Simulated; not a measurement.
# Pr (I4/mmm): equation of state

How stiff is Pr in PBE, and what volume does it want? The cell is scaled to several volumes.

Program: an electronic-structure code. These are calculated values, not measurements. Logs are shortened: lines on timing, memory, paths and dates and some standing lists are left out, and cuts for length are marked.

## (1) Starting point

The structure is tetragonal, space group I4/mmm (No. 139). Conventional cell: a = 4.389 Å, b = 4.389 Å, c = 3.772 Å, α = 90.00°, β = 90.00°, γ = 90.00°. Around Pr (site symmetry 4/mmm) lie 10 Pr at 3.63 to 3.77 Å.

This isn't the form of Pr at room conditions, which is double hcp.

## (2) Equation of state, PBE, collinear spin, ferromagnetic start

Potentials or basis: all-electron LAPW, scalar-relativistic.

This step only gathers the single runs of the series.

What came out:

```yaml
Equilibrium_volume: "33.98 Å³/atom (rough: see the caveat)"
Bulk_modulus_at_fixed_shape_and_positions: 18.9 GPa (rough)
```

Energy against volume, from the lowest point:
| volume (Å³/atom) | energy (meV/atom) |
| --- | --- |
| 34.149 | 0.00 |
| 34.876 | 1.31 |
| 35.602 | 4.30 |
| 36.329 | 8.86 |
| 37.055 | 14.88 |
| 37.782 | 22.25 |
| 38.508 | 30.90 |

Caveat: the fit is doubtful: noisy points or a state that changes with volume; the minimum lies near or beyond the end of the volumes run; the cell was scaled at fixed shape and fractional positions, which overstates the stiffness of a crystal with free parameters, most of all of layers and chains.

Run time: the PBE equation of state behind this took 4.3 min of wall time on 2 threads of Intel Xeon 6975P-C (Granite Rapids). The host was shared, and the program was a development build.
